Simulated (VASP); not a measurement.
The system is CrBr2.

```
Br Cr
1.0
     3.74467   -1.83106    0.00000
     3.74467    1.83106    0.00000
    -0.72685    0.00000    6.46595
Br Cr
2 1
Cartesian
  2.0956 0.0000 4.9579
  4.6669 0.0000 1.5080
  0.0000 0.0000 0.0000
```

The cell is a database's computed one.

Base run:

```yaml
Program: VASP 6.6.1
Functional: MS2
Potentials_or_basis: VASP PAW PBE potentials, release 64 (Br, Cr_pv)
Cutoff: 520 eV
k_mesh: 6 × 6 × 3
Occupations: fermi-dirac, width 0.05 eV
Spin: collinear spin, ferromagnetic start
Starting_moments: "[0.0, 0.0, 3.0] μB"
```

Its results: band gap on the k mesh 1.39 eV, indirect (least direct gap 1.50 eV); pressure -1.0 GPa; net moment 4.00 μB per cell; site moments Br -0.02; Cr +3.89 μB; largest force 0.201 eV/Å.

Q: The run is repeated on the same cell with these changes: functional from MS2 to revTPSS; further incar settings from ALGO = Normal; EDIFF = 1e-06; NBANDS = 24 to ALGO = Normal; EDIFF = 1e-07. What comes out?

A: Band gap on the k mesh 0.82 eV, indirect (least direct gap 0.94 eV); pressure -1.1 GPa; net moment 4.00 μB per cell; site moments Br -0.02; Cr +3.66 μB; largest force 0.179 eV/Å.

Caveats: the PAW data sets were made with another functional, which shifts forces and pressure a little; the mesh misses the band edges, which the band path finds closer together; this functional lacks dispersion, which binds the layers, so the pressure and a relaxed spacing across them are unreliable (some runs).

Wall-clock times with 3 atoms in the input: revTPSS band structure, 17 min; MS2 band structure, 25 min. They ran on one MPI rank of Intel Xeon Platinum 8488C (Sapphire Rapids). Launch command: `mpirun -np 1 vasp_std > vasp.out`. The times give a sense of scale, and aren't a controlled comparison. The hosts were shared with other jobs.
